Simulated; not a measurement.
**What is wrong with this input? (AlGa3N4)**

Intended: AlGa3N4, PBE, plane waves and PAW. The input:

```yaml
crystal:
  lattice:
    - [4.47168536, 0.0, 0.0]
    - [0.0, 4.47168536, 0.0]
    - [0.0, 0.0, 4.47168536]
  atoms:
    - { symbol: Al, position: [-0.0191617025, 0.0212652227, -0.0145227873] }
    - { symbol: Ga, position: [0.4807650194, 0.5284333811, -0.0470498049] }
    - { symbol: Ga, position: [0.5513326822, -0.0235210515, 0.47754102] }
    - { symbol: Ga, position: [0.0148229708, 0.4812082968, 0.4534835892] }
    - { symbol: "N", position: [0.7549707331, 0.7714899615, 0.216421057] }
    - { symbol: "N", position: [0.7753882765, 0.172034525, 0.7426432147] }
    - { symbol: "N", position: [0.2461299337, 0.7560775173, 0.7717658082] }
    - { symbol: "N", position: [0.2726759584, 0.2239012207, 0.2679284573] }
basis:
  ecutwfc: 420
kpoints:
  mp_grid: { grid: [6, 6, 6] }
hamiltonian:
  xc: pbe
scf:
  occupations: { method: gaussian, width: 0.02 }
output:
  forces: true
  stress: true
  eigenvalues: true
relax:
  adjacent_minimum: "off"
  f_tol: 0.005
  max_steps: 3
  cell: { stress_tol: 0.05 }
```

Command:

```bash
dft run input.yaml --threads 2 --pin off --max-ram 5120MiB --backend cpu --events-out ev --progress --plain --runs-dir out
```

From the log (HF is the Harris–Foulkes energy, dr2 the density residual in eV):

```text
Bands: 39, of which v1, the nominal top of the filled ones, is band 31 counted from 1 (30 counted from 0)
Symmetry: 1 space group operations
Space group: P1 (ITA 1), of the structure as read, at distance tolerance 4.5e-5 Å
k-points: 112 of 216 (time reversal used)
Initial density: superposition of atomic densities, corrected by the library's trained network
SCF iter   1: HF=-13423.944516 eV  Δρ=2.34e-3  dr2=4.27e-3
SCF iter   2: HF=-13423.945415 eV  Δρ=1.15e-3  dr2=9.63e-4
SCF iter   3: HF=-13423.945686 eV  Δρ=3.26e-4  dr2=9.14e-5
SCF iter   4: HF=-13423.945666 eV  Δρ=1.36e-4  dr2=1.58e-5
   ...
SCF 1 converged in 6 iterations: F = -13423.945667 eV  dr2 = 6.24e-8
relax step   1: F+E_penalty+E_count = -13423.94566735 eV  Δ(F+E_penalty+E_count) = +0.000e0 eV  max|allowed force component| = 7.959e0 eV/Å  Δτ_max = 0.0000 Å  P = +20.400 GPa  Ω = 89.416 Å³  (6 SCF iters, dr2 threshold 1.00e-7 eV, accepted)
Crystal: 8 atoms, lattice volume = 90.961 Å³
Basis set: ecut = 420 eV, 1795 PW (Γ), exchange–correlation on 60×60×60 points (8 copies of the dense FFT grid, shifted against one another)
Initial density: handed on by an earlier stage of this run
SCF 2 converged in 8 iterations: F = -13426.508902 eV  dr2 = 1.44e-7
relax step   2: F+E_penalty+E_count = -13426.50890208 eV  Δ(F+E_penalty+E_count) = -2.563e0 eV  max|allowed force component| = 4.756e0 eV/Å  Δτ_max = 0.1340 Å  P = +8.046 GPa  Ω = 90.961 Å³  energy of the carried Pulay correction = -4.457e-3 eV  (8 SCF iters, dr2 threshold 8.00e-7 eV, accepted)
Crystal: 8 atoms, lattice volume = 91.607 Å³
Basis set: ecut = 420 eV, 1801 PW (Γ), exchange–correlation on 60×60×60 points (8 copies of the dense FFT grid, shifted against one another)
SCF iter  10: HF=-13427.875125 eV  Δρ=1.28e-6  dr2=1.56e-9
SCF iter  11: HF=-13427.875125 eV  Δρ=6.57e-7  dr2=3.83e-10
SCF iter  12: F=-13427.875125 eV  HF=-13427.875125 eV  Δρ=2.64e-7  dr2=6.89e-11
SCF 3 converged in 12 iterations: F = -13427.875125 eV  dr2 = 6.89e-11
relax step   3: F+E_penalty+E_count = -13427.87512536 eV  Δ(F+E_penalty+E_count) = -1.366e0 eV  max|allowed force component| = 5.625e-2 eV/Å  Δτ_max = 0.1807 Å  P = +0.158 GPa  Ω = 91.607 Å³  energy of the carried Pulay correction = -6.298e-3 eV  (12 SCF iters, accepted)
Step failed. What follows is not a result of the run: it is the report of the last solve that finished, which converged after 12 SCF iterations.
Free energy (F): -13427.875125 eV
E sigma→0 (E₀):  -13427.875125 eV
Fermi energy:    9.766828 eV
--- Forces (eV/Å), atoms counted from 1 ---
  atom   1  Al     0.03416296    -0.01419291     0.03007908
  atom   2  Ga    -0.01306077     0.01184487    -0.00753149
  atom   3  Ga     0.01935277     0.01310937     0.01239804
  atom   4  Ga     0.01218415    -0.00792221    -0.01242814
  atom   5  N     -0.00414655     0.05447582    -0.00795052
  atom   6  N     -0.03098619    -0.05624727    -0.03337408
  atom   7  N      0.00104858     0.03399877     0.02271952
  atom   8  N     -0.01855644    -0.03506757    -0.00391219
--- Stress (GPa, compression-positive) ---
        1.557532       0.612137      -0.198679
        0.612137      -3.763314       0.567819
       -0.198679       0.567820       1.314819
  P = ⅓ Tr σ = -0.2970 GPa (-2.970 kbar)
```

**Question.** What is wrong, and how is it cured?

**Answer.** The fault is a relaxation cut at too few steps. Forces or stress still stood over their tolerances at the last step allowed. The cure is more steps.

The change to the input:

```diff
 relax:
-  max_steps: 3
+  max_steps: 100
```

The mended run converges, with a pressure of 0.01 GPa, a gap on the mesh of 2.15 eV.

Time of the mended run: 3 min on 2 threads of Intel(R) Xeon(R) Processor @ 2.70GHz, on a shared host, peak memory 0.62 GiB.